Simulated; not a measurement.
# ZrAl3, a database entry at a rescaled volume

```yaml
crystal:
  lattice:
    - [-1.98195, 1.98195, 8.56501]
    - [1.98195, -1.98195, 8.56501]
    - [1.98195, 1.98195, -8.56501]
  atoms:
    - { symbol: Al, position: [0.50000, 0.00000, 0.50000] }
    - { symbol: Al, position: [0.00000, 0.50000, 0.50000] }
    - { symbol: Al, position: [0.75000, 0.25000, 0.50000] }
    - { symbol: Al, position: [0.25000, 0.75000, 0.50000] }
    - { symbol: Al, position: [0.37498, 0.37498, 0.00000] }
    - { symbol: Al, position: [0.62502, 0.62502, 0.00000] }
    - { symbol: Zr, position: [0.11886, 0.11886, 0.00000] }
    - { symbol: Zr, position: [0.88114, 0.88114, 0.00000] }
```

Level: r2SCAN, no spin polarisation; 500 eV; 9×9×9 Γ-centred mesh; fermi-dirac occupations (width 0.1 eV); the program, fixed geometry.

- Electronic structure: It is a metal, with about 2 states/eV a cell as the mean within 0.25 eV of the Fermi level, mostly Zr d (57 %) and Al p (31 %).
- Forces: Nearly at rest: the largest force is 0.045 eV/Å.
- Stress: The pressure is 2.8 GPa (compression positive), so with the atoms held at these fractions the cell would first expand.
- Charges: Bader charges in e: Zr +0.80, Al -0.33 to -0.23. In the mean Zr gives up most and Al takes most.

Origin: a database entry at a rescaled volume.

Cost: the run behind this (8 atoms in its input) took 2.3 min (wall time) on one thread (processor not recorded). The program was a development build.
